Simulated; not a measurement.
Set up this calculation, as the native input.

```yaml
Task: relaxation of cell and atoms
Functional: PBEsol
Potentials_or_basis: built-in PAW
Cutoff: "420 eV (not typed: the program's choice for these potentials)"
k_mesh: 6 × 6 × 6
Occupations: fermi-dirac, width 0.05 eV
Spin: no spin polarisation
Hubbard_terms: Cu d U = 3 eV
Hubbard_projectors: ortho-atomic (the default)
Double_counting: fll (the default)
```

Crystal: CuCl2.

```
CELL_PARAMETERS angstrom
4.52065 0.00000 0.00000
0.00000 4.52065 0.00000
0.00000 0.00000 4.31771
ATOMIC_POSITIONS crystal
Cu 0.00000 0.00000 0.00000
Cl 0.00000 0.50000 0.00000
Cl 0.50000 0.00000 0.00000
```

Measurements of this composition are mostly on another form, of space group No. 12.

The input as run:

input.yaml

```yaml
crystal:
  lattice:
    - [4.520648, 0.0, 0.0]
    - [0.0, 4.520648, 0.0]
    - [0.0, 0.0, 4.317712]
  atoms:
    - { symbol: Cu, position: [0.0, 0.0, 0.0] }
    - { symbol: Cl, position: [0.0, 0.5, 0.0] }
    - { symbol: Cl, position: [0.5, 0.0, 0.0] }
hamiltonian:
  xc: pbesol
  pseudopotentials: { kind: paw }
  hubbard: { sites: [{ species: Cu, l: d, u_eff: 3.0 }] }
kpoints:
  mp_grid: { grid: [6, 6, 6] }
scf:
  occupations: { method: fermi_dirac, width: 0.05 }
output:
  forces: true
  stress: true
  eigenvalues: true
relax:
  f_tol: 0.01
  max_steps: 40
  cell: { stress_tol: 0.05 }
```

Potentials or basis: built-in PAW.

The run is started by

```sh
$ dft run input.yaml --threads 2 --pin off --max-ram 5632MiB --backend cpu --events-out ev --progress --plain --runs-dir out
```

Results of the run:

```json
{"Relaxed volume": "30.14 Å³/atom", "Relaxed cell": "a = 4.465 Å, b = 4.465 Å, c = 4.536 Å, α = 90.00°, β = 90.00°, γ = 90.00°", "Space group after relaxing (to 0.05 Å)": "P4/mmm (No. 123)", "Energy gained by relaxing": "4.9 meV/atom", "Ionic steps": "10", "Pressure after relaxing": "0.0 GPa", "Band gap on the k mesh": "none (metal or under the smearing width)"}
```

Caveat: the plane-wave basis is chosen anew once the cell has moved, so the energies of steps on either side of that aren't comparable; this functional lacks dispersion, which binds the layers, so the pressure and a relaxed spacing across them are unreliable; an odd number of electrons without spin polarisation forces a metal; a magnetic or distorted state may lie lower; the run has no spin polarisation; U without spin polarisation on a metal has little footing; the PAW data sets come from PBE, with cores solved anew for the run's functional, which leaves a small shift of forces and pressure.

Run time: 56 s on 2 threads of Intel(R) Xeon(R) Processor @ 2.50GHz (Skylake/Cascade Lake) (shared host), peak memory 0.47 GiB.
